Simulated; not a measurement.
Density of states of CaCd2As2

```cif
data_structure
_symmetry_space_group_name_H-M 'P-3m1'
_symmetry_Int_Tables_number 164
_cell_length_a 4.3910
_cell_length_b 4.3910
_cell_length_c 7.1840
_cell_angle_alpha 90.000
_cell_angle_beta 90.000
_cell_angle_gamma 120.000
_cell_volume 119.96
loop_
_atom_site_label
_atom_site_type_symbol
_atom_site_symmetry_multiplicity
_atom_site_Wyckoff_symbol
_atom_site_fract_x
_atom_site_fract_y
_atom_site_fract_z
_atom_site_occupancy
Ca1 Ca 1 a 0.00000 0.00000 0.00000 1
Cd1 Cd 2 d 0.33333 0.66667 0.63310 1
As1 As 2 d 0.33333 0.66667 0.23820 1
```

The runs use the primitive cell with vectors (4.391, 0.000, 0.000), (-2.196, 3.803, 0.000), (0.000, 0.000, 7.184) Å, to which the k mesh refers.

The cell is COD entry 7221220, as deposited and not checked against the literature; nothing was relaxed.

Method: DFT, PBE, all-electron LAPW, scalar-relativistic.

Numerical set-up: a Γ-centred 9×9×5 k mesh, Fermi–Dirac smearing of 0.05 eV, basis error target 1 meV/atom, no spin polarisation.

Question: Which of the resolved shells contributes most in the top eV of the valence band?

Answer: As 4p, with 88 % of all states there; Cd 4d follows with 3 %.

Question: Where is the centre of the filled Cd 4d states between -14 eV and the top of the filled states?

Answer: -8.66 eV from the valence-band top.

Question: Tabulate the density of states.

Answer: States per eV and cell, averaged over 0.6 eV, from -9.4 to 4.2 eV, with energies (bin centres) from the valence-band top; empty bins are left out. The partial columns, the largest 5 alone, are projections on Löwdin-orthogonalised atomic shells (those that the program's projection atoms carry: the occupied ones and, for some elements, an empty d or f shell; other empty shells have no column), summed over atoms of an element. Weights on diffuse s and p shells depend on that basis and aren't pure angular character.
| E (eV) | total | Cd 4d | As 4p | Cd 5s | As 4s | Ca 4s |
| --- | --- | --- | --- | --- | --- | --- |
| -9.2 | 6.58 | 6.43 | 0.10 | 0.02 | 0.01 | 0.01 |
| -8.6 | 22.81 | 21.97 | 0.37 | 0.14 | 0.24 | 0.05 |
| -8.0 | 3.94 | 3.06 | 0.05 | 0.06 | 0.71 | 0.03 |
| -5.0 | 1.08 | 0.02 | 0.63 | 0.34 | 0.03 | 0.03 |
| -4.4 | 4.00 | 0.14 | 2.18 | 1.20 | 0.32 | 0.07 |
| -3.8 | 0.74 | 0.03 | 0.43 | 0.20 | 0.04 | 0.02 |
| -3.2 | 1.48 | 0.03 | 1.12 | 0.13 | 0.03 | 0.07 |
| -2.6 | 2.99 | 0.07 | 2.41 | 0.12 | 0.05 | 0.10 |
| -2.0 | 3.34 | 0.09 | 2.77 | 0.08 | 0.04 | 0.06 |
| -1.4 | 4.23 | 0.13 | 3.64 | 0.05 | 0.03 | 0.04 |
| -0.8 | 1.79 | 0.06 | 1.56 | 0.01 | 0.01 | 0.01 |
| -0.2 | 0.35 | 0.01 | 0.32 | 0.00 | 0.00 | 0.00 |
| 0.4 | 0.01 | 0.00 | 0.00 | 0.00 | 0.00 | 0.00 |
| 1.0 | 0.23 | 0.00 | 0.04 | 0.09 | 0.03 | 0.02 |
| 1.6 | 3.26 | 0.01 | 0.53 | 0.79 | 0.18 | 0.22 |
| 2.2 | 3.63 | 0.01 | 0.67 | 1.01 | 0.11 | 0.18 |
| 2.8 | 4.23 | 0.01 | 0.49 | 0.62 | 0.04 | 0.13 |
| 3.4 | 4.36 | 0.01 | 0.26 | 0.20 | 0.04 | 0.14 |
| 4.0 | 6.28 | 0.01 | 0.25 | 0.13 | 0.03 | 0.15 |

Time and hardware: the run behind this (5 atoms in its input) needed 77 s (wall time) on 2 threads (processor not recorded). The program was a development build.
